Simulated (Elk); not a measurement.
Files that Elk wrote for V, in atomic units. Theory: DFT, PBE, all-electron APW+lo, Dirac cores, scalar-relativistic bands (Elk 11.2.3 with local patches).

```xyz
2
Lattice="2.6043 0.0000 0.0000 -1.3021 2.2554 0.0000 0.0000 0.0000 4.7233" Properties=species:S:1:pos:R:3 pbc="T T T"
V     1.3021    0.7518    3.5425
V     0.0000    1.5036    1.1808
```

The cell is the one relaxed in the Materials Project (mp-2647074), not relaxed further here; entries there can be hypothetical.

Settings: a Γ-centred 14×14×7 k mesh, Fermi–Dirac smearing of 0.0272 eV, R·Kmax = 8 on the mean sphere radius, lmax = 10, no spin polarisation; no run of a second program bears this one out, and levels, gaps and moments can depend on Elk's basis and start.

EVALCORE.OUT

```
Species :    1 (V), atom :    1
 n =  1, l =  0, k =  1 :   -196.5175432    
 n =  2, l =  0, k =  1 :   -21.55054366    
 n =  2, l =  1, k =  1 :   -18.06857882    
 n =  2, l =  1, k =  2 :   -17.80769827    
Species :    1 (V), atom :    2
 n =  1, l =  0, k =  1 :   -196.5175432    
 n =  2, l =  0, k =  1 :   -21.55054366    
 n =  2, l =  1, k =  1 :   -18.06857882    
 n =  2, l =  1, k =  2 :   -17.80769827
```

EFG.OUT

```
(electric field gradient tensor is in Cartesian coordinates)
Species :    1 (V), atom :    1
 EFG tensor :
 -0.3889519184E-01  0.1089892962E-12  0.1276218723E-16
  0.1089892962E-12 -0.3889519184E-01  0.9112100965E-16
  0.1276218723E-16  0.9112100965E-16  0.7779038369E-01
 trace :  -0.2636779683E-15
 eigenvalues :
 -0.3889519184E-01 -0.3889519184E-01  0.7779038369E-01
Species :    1 (V), atom :    2
 EFG tensor :
 -0.3889519184E-01  0.1238953033E-12  0.2364910573E-16
  0.1238953033E-12 -0.3889519184E-01  0.1012257516E-15
  0.2364910573E-16  0.1012257516E-15  0.7779038369E-01
 trace :  -0.9714451465E-15
 eigenvalues :
 -0.3889519184E-01 -0.3889519184E-01  0.7779038369E-01
```

LINENGY.OUT

```
Species : 1 (V), atom : 1
 APW functions :
  l = 0, energy derivative = 0 :   0.1500000000    
  l = 1, energy derivative = 0 :   0.1500000000    
  l = 2, energy derivative = 0 :   0.1500000000    
  l = 3, energy derivative = 0 :   0.1500000000    
  l = 4, energy derivative = 0 :   0.1500000000    
  l = 5, energy derivative = 0 :   0.1500000000    
  l = 6, energy derivative = 0 :   0.1500000000    
  l = 7, energy derivative = 0 :   0.1500000000    
  l = 8, energy derivative = 0 :   0.1500000000    
  l = 9, energy derivative = 0 :   0.1500000000    
  l = 10, energy derivative = 0 :   0.1500000000    
 local-orbital functions :
  l.o. = 1, l = 0, energy derivative = 0 :   0.1500000000    
  l.o. = 1, l = 0, energy derivative = 1 :   0.1500000000    
  l.o. = 2, l = 1, energy derivative = 0 :   0.1500000000    
  l.o. = 2, l = 1, energy derivative = 1 :   0.1500000000    
  l.o. = 3, l = 2, energy derivative = 0 :   0.1500000000    
  l.o. = 3, l = 2, energy derivative = 1 :   0.1500000000    
  l.o. = 4, l = 0, energy derivative = 0 :   0.1500000000    
  l.o. = 4, l = 0, energy derivative = 0 :   -1.980623359    
  l.o. = 5, l = 1, energy derivative = 0 :   0.1500000000    
  l.o. = 5, l = 1, energy derivative = 0 :   -1.016463215    
  l.o. = 6, l = 2, energy derivative = 0 :   0.1500000000    
  l.o. = 6, l = 2, energy derivative = 1 :   0.1500000000    
  l.o. = 6, l = 2, energy derivative = 2 :   0.1500000000    
Species : 1 (V), atom : 2
 APW functions :
  l = 0, energy derivative = 0 :   0.1500000000    
  l = 1, energy derivative = 0 :   0.1500000000    
  l = 2, energy derivative = 0 :   0.1500000000    
  l = 3, energy derivative = 0 :   0.1500000000    
  l = 4, energy derivative = 0 :   0.1500000000    
  l = 5, energy derivative = 0 :   0.1500000000    
  l = 6, energy derivative = 0 :   0.1500000000    
  l = 7, energy derivative = 0 :   0.1500000000    
  l = 8, energy derivative = 0 :   0.1500000000    
  l = 9, energy derivative = 0 :   0.1500000000    
  l = 10, energy derivative = 0 :   0.1500000000    
 local-orbital functions :
  l.o. = 1, l = 0, energy derivative = 0 :   0.1500000000    
  l.o. = 1, l = 0, energy derivative = 1 :   0.1500000000    
  l.o. = 2, l = 1, energy derivative = 0 :   0.1500000000    
  l.o. = 2, l = 1, energy derivative = 1 :   0.1500000000    
  l.o. = 3, l = 2, energy derivative = 0 :   0.1500000000    
  l.o. = 3, l = 2, energy derivative = 1 :   0.1500000000    
  l.o. = 4, l = 0, energy derivative = 0 :   0.1500000000    
  l.o. = 4, l = 0, energy derivative = 0 :   -1.980623359    
  l.o. = 5, l = 1, energy derivative = 0 :   0.1500000000    
  l.o. = 5, l = 1, energy derivative = 0 :   -1.016463215    
  l.o. = 6, l = 2, energy derivative = 0 :   0.1500000000    
  l.o. = 6, l = 2, energy derivative = 1 :   0.1500000000    
  l.o. = 6, l = 2, energy derivative = 2 :   0.1500000000
```

Convert the first atom's largest eigenvalue in EFG.OUT to Vzz in SI units.

Elk prints second derivatives of an electron's potential energy, so Vzz = −(0.0778) × 9.7174×10²¹ V/m² = -0.76×10²¹ V/m².

The reference level, the Fermi level, lies at 0.36499 Ha. How far below it, in eV, is the 2s level of the first atom?

596.35 eV.

The Elk run behind this (2 atoms in its input) took 84 s (wall time) on one thread of Arm Neoverse N1. The command was `OMP_NUM_THREADS=1 elk`. The host was shared, so the time is rough.
